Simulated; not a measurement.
# NaLuO₂, space group I4_1/amd: a breakdown of dispersion, smearing and cutoff terms

With the program's Python interface.

The cells in order, each with its output:

**Cell 1**
```python
import dft as az
from ase import Atoms
```

**Cell 2**
```python
atoms = Atoms(
    ["Na", "Na", "Lu", "Lu", "O", "O", "O", "O"],
    scaled_positions=[
        (0.25, 0.75, 0.5),
        (0.5, 0.5, 0.0),
        (0.75, 0.25, 0.5),
        (0.0, 0.0, 0.0),
        (0.97017, 0.47017, 0.5),
        (0.77983, 0.77983, 0.0),
        (0.22017, 0.22017, 0.0),
        (0.52983, 0.02983, 0.5),
    ],
    cell=[
        (-2.26685, 2.26685, 5.06043),
        (2.26685, -2.26685, 5.06043),
        (2.26685, 2.26685, -5.06043),
    ],
    pbc=True,
)
structure = az.Crystal.from_ase(atoms)
```

**Cell 3**
```python
structure.resolved().tree()["lattice"]
```
Output:
```text
((-2.26685, 2.26685, 5.06043), (2.26685, -2.26685, 5.06043), (2.26685, 2.26685, -5.06043))
```

**Cell 4**
```python
calc = structure.calculation()
calc = calc.kpoints(6, center="gamma")
calc = calc.occupations("fixed")
with_term = calc.functional("pbesol", dispersion="d3bjatm").basis(340).cutoff_correction(590).run().report
without = calc.functional("pbesol").basis(340).run().report
finer = calc.functional("pbesol").basis(590).run().report
removed = az.free_energy_without(with_term, az.EnergyTerm.DISPERSION)
print(f"dispersion term            {with_term['components']['e_disp']:.5f} eV")
print(f"F less dispersion          {removed:.5f} eV, run without it {without['free_energy_ev']:.5f} eV")
print(f"F less smearing term       {az.free_energy_without(without, az.EnergyTerm.SMEARING):.5f} eV")
print(f"estimated gain to 590 eV   {with_term['cutoff_correction']['energy_ev']:.5f} eV, found {finer['free_energy_ev'] - without['free_energy_ev']:.5f} eV")
```
Output:
```text
DeckWarning: basis.ecutwfc = 340 eV is below the records' recommended 420 eV, and the density's cutoff is lower with it unless basis.ecutrho_ratio is high enough to keep the records' density cutoff: compare with a run at a higher cutoff
dispersion term            -1.71433 eV
F less dispersion          -34429.88649 eV, run without it -34429.88649 eV
F less smearing term       -34429.88649 eV
estimated gain to 590 eV   -0.62541 eV, found -0.61123 eV
```

Notes:
- Total energies depend on the potentials; only differences at equal settings carry meaning. A total without «per atom» is that of the cell as typed.
- The cutoff lies under the one recommended for these potentials in some of the runs.
- The structure comes from a database of computed cells and needn't be a stable or known phase.
- Warnings are shown shortened and without file and line.
- Wall time of the script: 27 s on 1 thread of Arm Neoverse V2, with other jobs on the host, peak memory 0.6 GiB.
